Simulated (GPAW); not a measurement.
# InP (F-43m) in GPAW: settings compared

One crystal, InP, is run at these levels: PBE+D3, RPBE+D3(BJ); tasks: equation of state.

All numbers are computed with GPAW 26.7.0; they aren't measurements. Logs are shortened: lines on timing, memory, paths and dates and some standing lists are left out, and cuts for length are marked. The log counts tension as positive stress, the text compression.

**What was measured.**

A printed reference work, data compilation reports, for a bulk crystal of InP: bulk modulus 71 GPa.

The results are compared with them further down.

### Step 1. The structure

It takes space group F-43m (No. 216, cubic). The conventional cell has a = 5.861 Å, b = 5.861 Å, c = 5.861 Å, α = 90.00°, β = 90.00°, γ = 90.00°. In (site symmetry -43m) has 4 P at 2.54 Å as nearest neighbours. P (site symmetry -43m) is surrounded by 4 In at 2.54 Å.

### Step 2. Equation of state, PBE+D3

Input file run.py:

```python
from ase.calculators.mixing import SumCalculator
from ase.eos import EquationOfState
from ase.io import Trajectory
from ase.spacegroup import crystal
from ase.units import GPa
from dftd3.ase import DFTD3
from gpaw import GPAW, PW

# In 4a
# P 4c
atoms = crystal(['In', 'P'],
                basis=[[0.0, 0.0, 0.0],
                       [0.25, 0.25, 0.25]],
                spacegroup=216, setting=1,  # F-43m
                cellpar=[5.861, 5.861, 5.861, 90.0, 90.0, 90.0],
                primitive_cell=True)

traj = Trajectory('eos.traj', 'w')
volumes, energies = [], []
for x in [0.94, 0.96, 0.98, 1.0, 1.02, 1.04, 1.06]:
    a = atoms.copy()
    a.set_cell(atoms.cell * x**(1 / 3), scale_atoms=True)
    calc = GPAW(mode=PW(600),
                xc='PBE',
                kpts={'size': (6, 6, 6), 'gamma': True},
                occupations={'name': 'fermi-dirac', 'width': 0.05},
                nbands=18,
                convergence={'density': 1e-05, 'energy': 1e-05},
                maxiter=150,
                txt=f'eos-{x:.2f}.txt')
    a.calc = SumCalculator([calc, DFTD3(method='pbe', damping='d3zero')])
    energies.append(a.get_potential_energy())
    volumes.append(a.get_volume())
    p = -a.get_stress()[:3].mean() / GPa
    calc.write(f'eos-{x:.2f}.gpw')
    traj.write(a)
    print(f'{x:.2f} {volumes[-1]:10.4f} A^3 {energies[-1]:14.6f} eV {p:9.3f} GPa', flush=True)

v0, e0, B = EquationOfState(volumes, energies, eos='birchmurnaghan').fit()
print(f'V0 = {v0:.4f} A^3, E0 = {e0:.6f} eV, B0 = {B / GPa:.2f} GPa')
```

Potentials or basis: GPAW PAW data sets (gpaw-data 1.2.1), pw.

On the command line:

```
OMP_NUM_THREADS=1 python run.py
```

Log:

```text
__  _  _
 | _ |_)|_||  |
 |__||  | ||/\| - 26.7.0

Input parameters:
  mode=PW(ecut=600.0),
  convergence={'density': 1e-05, 'energy': 1e-05},
  kpts=MonkhorstPack(size=(6, 6, 6), gamma=True),
  maxiter=150,
  nbands=18,
  occupations=Occupations(name='fermi-dirac', width=0.05),
  xc=XC(name='PBE')

Diagonalizing LCAO Hamiltonian
Converting LCAO to pw mode

           P

       In

Atoms  # Å, Bohr magnetons
|   | symbol |        x |        y |        z |    initial magnetic moments |
|---|--------|----------|----------|----------|-----------------------------|
| 0 |     In | 0.000000 | 0.000000 | 0.000000 | ( 0.0000,  0.0000,  0.0000) |
| 1 |      P | 1.435339 | 1.435339 | 1.435339 | ( 0.0000,  0.0000,  0.0000) |

Unit cell  # Å
| periodic |        x |        y |        z |  lengths |    angles |
|----------|----------|----------|----------|----------|-----------|
|      yes | 0.000000 | 2.870677 | 2.870677 | 4.059750 | 60.000000 |
|      yes | 2.870677 | 0.000000 | 2.870677 | 4.059750 | 60.000000 |
|      yes | 2.870677 | 2.870677 | 0.000000 | 4.059750 | 60.000000 |

Number of symmetries: 24
Symmetry operations  # r_c * U_cc + t_c -> r_c
|    | kind |            matrix            |
|----|------|------------------------------|
|  0 |  E   |  1, 0, 0,  0, 1, 0,  0, 0, 1 |
|  1 |  σ   |  1, 0, 0,  0, 0, 1,  0, 1, 0 |
|  2 |  σ   |  1, 0,-1,  0, 1,-1,  0, 0,-1 |
|  3 |  C3  |  1, 0,-1,  0, 0,-1,  0, 1,-1 |
|  4 |  C3  |  1,-1, 0,  0,-1, 1,  0,-1, 0 |
|  5 |  σ   |  1,-1, 0,  0,-1, 0,  0,-1, 1 |
|  6 |  σ   |  0, 1, 0,  1, 0, 0,  0, 0, 1 |
|  7 |  C3  |  0, 1, 0,  0, 0, 1,  1, 0, 0 |
|  8 |  C2  |  0, 1,-1,  1, 0,-1,  0, 0,-1 |
|  9 |  S4  |  0, 1,-1,  0, 0,-1,  1, 0,-1 |
| 10 |  C3  |  0, 0, 1,  1, 0, 0,  0, 1, 0 |
| 11 |  σ   |  0, 0, 1,  0, 1, 0,  1, 0, 0 |
| 12 |  S4  |  0, 0,-1,  1, 0,-1,  0, 1,-1 |
| 13 |  C3  |  0, 0,-1,  0, 1,-1,  1, 0,-1 |
| 14 |  S4  |  0,-1, 1,  1,-1, 0,  0,-1, 0 |
| 15 |  C2  |  0,-1, 1,  0,-1, 0,  1,-1, 0 |
| 16 |  C3  |  0,-1, 0,  1,-1, 0,  0,-1, 1 |
| 17 |  S4  |  0,-1, 0,  0,-1, 1,  1,-1, 0 |
| 18 |  S4  | -1, 1, 0, -1, 0, 1, -1, 0, 0 |
| 19 |  C3  | -1, 1, 0, -1, 0, 0, -1, 0, 1 |
| 20 |  C3  | -1, 0, 1, -1, 1, 0, -1, 0, 0 |
| 21 |  S4  | -1, 0, 1, -1, 0, 0, -1, 1, 0 |
| 22 |  σ   | -1, 0, 0, -1, 1, 0, -1, 0, 1 |
| 23 |  C2  | -1, 0, 0, -1, 0, 1, -1, 1, 0 |

BZ-sampling:
  Number of BZ points: 216
  Number of IBZ points: 16

  Monkhorst-Pack size: [6, 6, 6]
  Monkhorst-Pack shift: [0.08333333333333333, 0.08333333333333333, 0.08333333333333333]

K-points  # in reciprocal-cell coordinates
|     |                                coordinates |     weight |
|-----|--------------------------------------------|------------|
|   0 | (  0.00000000,   0.00000000,   0.00000000) | 0.00462963 |
|   1 | (  0.16666667,   0.16666667,   0.00000000) | 0.02777778 |
|   2 | (  0.16666667,   0.16666667,   0.16666667) | 0.03703704 |
|   3 | (  0.33333333,   0.16666667,   0.16666667) | 0.05555556 |
|   4 | (  0.33333333,   0.33333333,  -0.33333333) | 0.05555556 |
|   5 | (  0.33333333,   0.33333333,   0.00000000) | 0.02777778 |
|   6 | (  0.33333333,   0.33333333,   0.16666667) | 0.11111111 |
|   7 | (  0.33333333,   0.33333333,   0.33333333) | 0.03703704 |
|   8 | (  0.50000000,   0.33333333,  -0.33333333) | 0.11111111 |
|   9 | (  0.50000000,   0.33333333,  -0.16666667) | 0.05555556 |
| ... |                                            |            |
|  15 | (  0.50000000,   0.50000000,   0.50000000) | 0.01851852 |

Plane wave coefficients: 1596
Cutoff: 600.0 eV

Spin-components: 1 (collinear spins)
Bands:           18
Projectors:      11
Spin-degeneracy: 2
Datatype:        complex128

Parallelization:
  kpt:    1
  domain: 1
  band:   1

Density:
  Valence electrons: 18.0
  Components: 1
  Grid points: [24 24 24]
  Charge: 0.0  # |e|

Potential:
  Grid points: [24 24 24]

species:
  In:
    name:    Indium
    Z:       49.0
    valence: 13
    core:    36
    charge:  0.0  # [|e|]
    compensation charges:
      type: gauss
      rc: 0.36  # [Å]
      lmax: 2
    cutoffs:
      filter: 2.09  # [Å]
      core: 2.48  # [Å]
    projectors
    | kind |    occ | energy [eV] | rcut [Å] |
    |------|--------|-------------|----------|
    |   5s |  2.000 |      -8.203 |    1.185 |
    |   5p |  1.000 |      -2.521 |    1.244 |
    |   4d | 10.000 |     -18.629 |    1.148 |
    |    s |        |      19.008 |    1.185 |
    |    p |        |      24.691 |    1.244 |
    |    d |        |       8.583 |    1.148 |

    Using partial waves for In as LCAO basis

  P:
    name:    Phosphorus
    Z:       15.0
    valence: 5
    core:    10
    charge:  0.0  # [|e|]
    compensation charges:
      type: gauss
      rc: 0.30  # [Å]
      lmax: 2
    cutoffs:
      filter: 1.69  # [Å]
      core: 1.81  # [Å]
    projectors
    | kind |    occ | energy [eV] | rcut [Å] |
    |------|--------|-------------|----------|
    |   3s |  2.000 |     -13.968 |    0.953 |
    |   3p |  3.000 |      -5.506 |    0.953 |
    |    s |        |      13.244 |    0.953 |
    |    p |        |      21.705 |    0.953 |
    |    d |        |       0.000 |    0.953 |

    Using partial waves for P as LCAO basis

Reference energy: -169278.333319  # eV

eigensolver:
  PPCG
  Converge bands: occupied
  niter=2

density mixing:
  MSR1-Mixer
  Pratt-step length: 0.05
  Maximum mixing coefficient: 0.75
  Old densities: 10
  SVD Regularization: 0.005
  Good broyden scale: 1.0
  Trust region scale: 1.0
  Backstep threshold: 4.0
  History deletion threshold: 6.0
  Fourier metric: weight=20.0, sigma=0.015

occupation numbers:
  Fermi-Dirac:
    width: 0.0500  # eV

poisson solver:
  ecut: 4800.0  # eV

xc functional:
  name: PBE with 2 nearest neighbor stencil

convergence criteria:
[... 6 lines left out ...]
|iter     | |      energy | eigst |  dens |
|---------|-|-------------|-------|-------|
|iter:   1| |   -8.878741 | -0.24 |       |
|iter:   2| |   -8.799184 | -2.21 | -1.11 |
|iter:   3| |   -8.496515 | -1.73 | -1.15 |
|iter:   4| |   -8.496319 | -3.15 | -1.75 |
|iter:   5| |   -8.496477 | -3.96 | -2.24 |
|iter:   6| |   -8.496523 | -5.41 | -3.01 |
|iter:   7| |   -8.496528c| -6.51 | -3.56 |
|iter:   8| |   -8.496528c| -8.03c| -4.58 |
|iter:   9| |   -8.496528c| -8.33c| -5.35c|

Converged in 9 steps
Energy contributions relative to reference atoms: (reference = -169278.333319)

Energy contributions:
  Kinetic:          27.879429
  Coulomb:         -24.818775
  Zero:              0.129161
  External:          0.000000
  Xc:              -11.686343
  Entropy:          -0.000001
  Spinorbit:         0.000000
  ----------------------------
  Free energy:      -8.496528
  Extrapolated:     -8.496528

dipole moment: (-22.136208, -22.136208, -22.136208)  # |e|*Ang

Fermi level: 6.158
Eigenvalues  # (at kpt = [0.000, 0.000, 0.000])
| band index |      eig [eV] | occ [0-2] |
|------------|---------------|-----------|
|          0 |        -8.641 |     2.000 |
|          1 |        -8.641 |     2.000 |
|          2 |        -8.641 |     2.000 |
|          3 |        -8.455 |     2.000 |
|          4 |        -8.455 |     2.000 |
|          5 |        -6.359 |     2.000 |
[... 10 lines left out ...]
|         16 |        16.954 |     0.000 |
|         17 |        16.954 |     0.000 |

Gap: 1.042 eV
Transition (v -> c):
  (s=0, k=0, n=8, [0.00, 0.00, 0.00]) -> (s=0, k=0, n=9, [0.00, 0.00, 0.00])
No difference between direct/indirect transitions

Stress tensor  # eV/Ang^3
|         x |         y |         z |
|-----------|-----------|-----------|
| -0.051974 |  0.000000 |  0.000000 |
|  0.000000 | -0.051974 |  0.000000 |
|  0.000000 |  0.000000 | -0.051974 |

# Writing to eos-0.94.gpw (mode='')
```

Wall time 67 s (1 thread of Arm Neoverse V1, shared host); peak memory 0.22 GiB.

What came out:

```
Equilibrium volume                      : 25.82 Å³/atom
Bulk modulus                            : 63 GPa
Pressure derivative of the bulk modulus : 4.7
```

Energy against volume, from the lowest point:
| volume (Å³/atom) | energy (meV/atom) |
| --- | --- |
| 23.657 | 41.81 |
| 24.160 | 23.58 |
| 24.663 | 10.90 |
| 25.167 | 3.21 |
| 25.670 | 0.00 |
| 26.173 | 0.77 |
| 26.677 | 5.10 |

### Step 3. Equation of state, RPBE+D3(BJ)

Changes to run.py since step 2:

```diff
@@ -2,4 +2,3 @@
 from ase.eos import EquationOfState
-from ase.io import Trajectory
-from ase.spacegroup import crystal
+from ase.io import Trajectory, read
 from ase.units import GPa
@@ -8,10 +7,3 @@
 
-# In 4a
-# P 4c
-atoms = crystal(['In', 'P'],
-                basis=[[0.0, 0.0, 0.0],
-                       [0.25, 0.25, 0.25]],
-                spacegroup=216, setting=1,  # F-43m
-                cellpar=[5.861, 5.861, 5.861, 90.0, 90.0, 90.0],
-                primitive_cell=True)
+atoms = read('InP.cif')
 
@@ -23,3 +15,3 @@
     calc = GPAW(mode=PW(600),
-                xc='PBE',
+                xc='RPBE',
                 kpts={'size': (6, 6, 6), 'gamma': True},
@@ -30,3 +22,3 @@
                 txt=f'eos-{x:.2f}.txt')
-    a.calc = SumCalculator([calc, DFTD3(method='pbe', damping='d3zero')])
+    a.calc = SumCalculator([calc, DFTD3(method='rpbe', damping='d3bj')])
     energies.append(a.get_potential_energy())
```

Input file InP.cif:

```cif
data_InP
_cell_length_a 4.14435284
_cell_length_b 4.14435284
_cell_length_c 4.14435284
_cell_angle_alpha 60.00000000
_cell_angle_beta 60.00000000
_cell_angle_gamma 60.00000000
_space_group_name_H-M_alt 'P1'
_space_group_name_Hall 'P 1'
_space_group_IT_number 1
loop_
_space_group_symop_operation_xyz
'x,y,z'
loop_
_atom_site_label
_atom_site_type_symbol
_atom_site_symmetry_multiplicity
_atom_site_Wyckoff_symbol
_atom_site_fract_x
_atom_site_fract_y
_atom_site_fract_z
_atom_site_occupancy
In1 In 1 a 0.0000000000 0.0000000000 0.0000000000 1
P1 P 1 a 0.7500000000 0.7500000000 0.7500000000 1
```

Potentials or basis: the program's PAW data sets (release 1.2.1) made for this functional, pw.

On the command line:

```
OMP_NUM_THREADS=1 python run.py
```

Run time: 74 s. Hardware: 1 thread of Arm Neoverse V1, shared host; peak memory 0.23 GiB.

It converged, with:

```yaml
Equilibrium_volume: "23.25 Å³/atom (rough: see the caveat)"
Bulk_modulus: 82 GPa (rough)
```

Energy against volume, from the lowest point:
```tsv
volume (Å³/atom)	energy (meV/atom)
23.657	0.00
24.160	6.70
24.663	17.86
25.167	33.02
25.670	51.75
26.173	73.61
26.677	98.26
```

Caveat: the minimum lies near or beyond the end of the volumes run.

### Step 4. Against experiment

Step 2. Against the measured bulk modulus of InP, 71 GPa (a printed reference work, data compilation), the calculated 63 GPa is off by -11.2 %. The fit is for a static lattice scaled at fixed shape and fixed fractional positions.
